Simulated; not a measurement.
## Defect calculation, host BP

Method: DFT PBE, scalar-relativistic, plane waves, PAW. Settings: 420 eV cutoff, 2×2×2 k-mesh, shifted by half a step, Gaussian smearing of 0.01 eV, collinear spin in charge 0 alone.

Host crystal, relaxed:

```cif
data_structure
_symmetry_space_group_name_H-M 'P 1'
_symmetry_Int_Tables_number 1
_cell_length_a 3.2161
_cell_length_b 3.2161
_cell_length_c 3.2161
_cell_angle_alpha 60.000
_cell_angle_beta 60.000
_cell_angle_gamma 60.000
_cell_volume 23.52
loop_
_atom_site_label
_atom_site_type_symbol
_atom_site_fract_x
_atom_site_fract_y
_atom_site_fract_z
_atom_site_occupancy
B1 B 0.00000 0.00000 0.00000 1
P1 P 0.25000 0.25000 0.25000 1
```

Supercell of 32 atoms, rows in host cell vectors: 1 1 -3; 1 1 1; 1 -3 1. Atoms relax at the host's cell from a start displaced at random by 0.06 Å near the defect, so other minima may exist. The cell is small, so energies carry finite-size errors of tenths of an eV. The host's Kohn–Sham gap is 1.25 eV. Atoms are taken from and returned to the elements' standard states. Charged cells are corrected for image charges with the computed static dielectric tensor (mean 9.3) and aligned with the host's potential at far atoms (alignment terms reach 0.41 eV; the program doubts the alignment in some charges, where it is up to 0.41 eV). No band-filling term is added, and the Fermi level counts from the host's valence band top.

The defect is an interstitial at (0.500, 0.500, 0.500) of the host cell.

```json
{"charge": "0", "E_f at the valence band top (eV)": "3.34", "over the neutral state (eV)": "0.00", "moment (μB)": "0.50", "largest move (Å)": "0.13", "atoms near the site": "1 P at 1.88 Å, 2 P at 2.08 Å, 1 P at 2.12 Å, 2 B at 2.30 Å, 1 B at 2.32 Å, 1 B at 2.38 Å, 2 B at 2.40 Å"}
{"charge": "-1", "E_f at the valence band top (eV)": "2.71", "over the neutral state (eV)": "-0.64", "moment (μB)": "0.00", "largest move (Å)": "0.07", "atoms near the site": "4 P at 2.04 Å, 6 B at 2.35 Å"}
```

Among the charges computed the stable one is -1 at the valence band top and stays so across the gap. In charge 0 the extra carrier would gain by moving to a band edge of the host, so it isn't bound in the gap. In charge 0 the cell has partly filled bands: a level of the defect may be part filled, the carrier may sit in the host's bands, or levels may cross between the k points, so transitions that involve it are doubtful. Other sites of the defect weren't tried. Fractional moments come from partly filled bands of the small cell.

(1) Which element is it? Judge by the nearest distance in charge 0 and covalent radii.
A. H
B. Mg
C. F
D. Ni
E. Ta

## Answers

(1) C. The nearest neighbour is P at 1.88 Å, and the summed covalent radii with P are 1.64 Å for F, 1.38 Å for H, 2.48 Å for Mg, 2.31 Å for Ni, 2.77 Å for Ta, so F fits best. Bonds can miss such sums by a tenth of an ångström or more.

Run times: 6 of the runs behind this (inputs of 2 to 33 atoms) took 0.82 s to 5.1 min of wall time each (median 4.7 s), on 1 to 8 threads of Arm Neoverse V2 (where recorded). Of these: PBE single point (32 atoms), 1.7 s on 4 threads; PBE relaxation (2 runs, 33 atoms), 29 s to 5.1 min each on 4 threads. Launch command of the longest: `dft run input.yaml --threads 4 --pin off --max-ram 10240MiB --backend cpu --events-out ev --progress --plain --runs-dir out`. This isn't a like-for-like benchmark. Some machines were shared with other jobs. The program was a development build.
